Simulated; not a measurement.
# BePd: properties at the relaxed cell

One table from this session's results is given with a row withheld; the runs are named, their logs left out.

Method: DFT PBEsol, scalar-relativistic, plane waves, PAW.

1 further run of the same task is left out (set aside as unsound or not needed).

## The structure to begin with

The structure is cubic, space group Pm-3m (No. 221). The conventional cell has a = 2.798 Å, b = 2.798 Å, c = 2.798 Å, α = 90.00°, β = 90.00°, γ = 90.00°. Be (site symmetry m-3m) is surrounded by 8 Pd at 2.42 Å. Pd (site symmetry m-3m) has 8 Be at 2.42 Å in its first shell of neighbours.

Coordinates:

```
Be Pd
1.0
     2.79764    0.00000    0.00000
     0.00000    2.79764    0.00000
     0.00000    0.00000    2.79764
Be Pd
1 1
Direct
  0.00000 0.00000 0.00000
  0.50000 0.50000 0.50000
```

It is the result of an earlier relaxation at this level (volume 10.95 Å³/atom; gap on the mesh: none (metal)).

The first run:

input.yaml

```yaml
crystal:
  lattice:
    - [2.7976391343, 0.0, 0.0]
    - [0.0, 2.7976391343, 0.0]
    - [0.0, 0.0, 2.7976391343]
  atoms:
    - { symbol: Be, position: [0.0, 0.0, 0.0] }
    - { symbol: Pd, position: [0.5, 0.5, 0.5] }
basis:
  ecutwfc: 420
kpoints:
  mp_grid: { grid: [14, 14, 14] }
  band_path:
    path:
      - [[0.0, 0.0, 0.0], [0.0, 0.5, 0.0], [0.5, 0.5, 0.0], [0.0, 0.0, 0.0], [0.5, 0.5, 0.5], [0.0, 0.5, 0.0]]
      - [[0.5, 0.5, 0.5], [0.5, 0.5, 0.0]]
    npoints: 14
hamiltonian:
  xc: pbesol
scf:
  occupations: { method: gaussian, width: 0.1 }
  n_extra_bands: 6
output:
  forces: true
  stress: true
  eigenvalues: true
  populations: true
  dos: { projected: true, de: 0.02, nscf_kmesh: { grid: [21, 21, 21] } }
  bader: true
  write_density: true
  write_potential: true
  elf: true
  volumetric_format: npy
```

Started as:

```console
dft run input.yaml --threads 1 --pin off --max-ram 2560MiB --backend cpu --events-out ev --progress --plain --runs-dir out
```

Steps of the session up to this table: Bands, states and charges; Point at V/V0 = 0.97; The cell scaled to 1.03 of its volume; The cell scaled to 0.94 of its volume; Volume × 1.06.

One table of the session follows, with a row left open; its other results are not shown here.

It belongs to the step «Energy against volume». 

| volume (Å³/atom) | energy above the lowest point (meV/atom) | pressure (GPa) |
| --- | --- | --- |
| 10.291 | 26.2 | 13.62 |
| 10.620 | ? | ? |
| 10.948 | 0.0 | -0.01 |
| 11.277 | 5.6 | -5.29 |
| 11.605 | 21.2 | -9.76 |

Estimate the missing values for volume (Å³/atom) = 10.620.

Worked estimate for «energy above the lowest point (meV/atom)». A straight line through the neighbours (10.291, 26.2) and (10.948, 0.0) gives 26.2 + (0.0 − 26.2) × (10.620 − 10.291) / (10.948 − 10.291) = 13.1; a parabola fitted to 3 rows on both sides gives 6.9.

**Answer.** energy above the lowest point (meV/atom): 6.1; pressure (GPa): 6.23. In «energy above the lowest point (meV/atom)» the line misses by +7.0 and the parabola by +0.8.

Wall time of the runs with 2 atoms in the input, where recorded: PBEsol single point (5 runs), 3 to 18 s each; PBEsol cell relaxation, 10 s. They ran on one thread of Arm Neoverse V1. Each time covers all that its run computed. The hosts were shared, so the times are rough. The program was a development build.
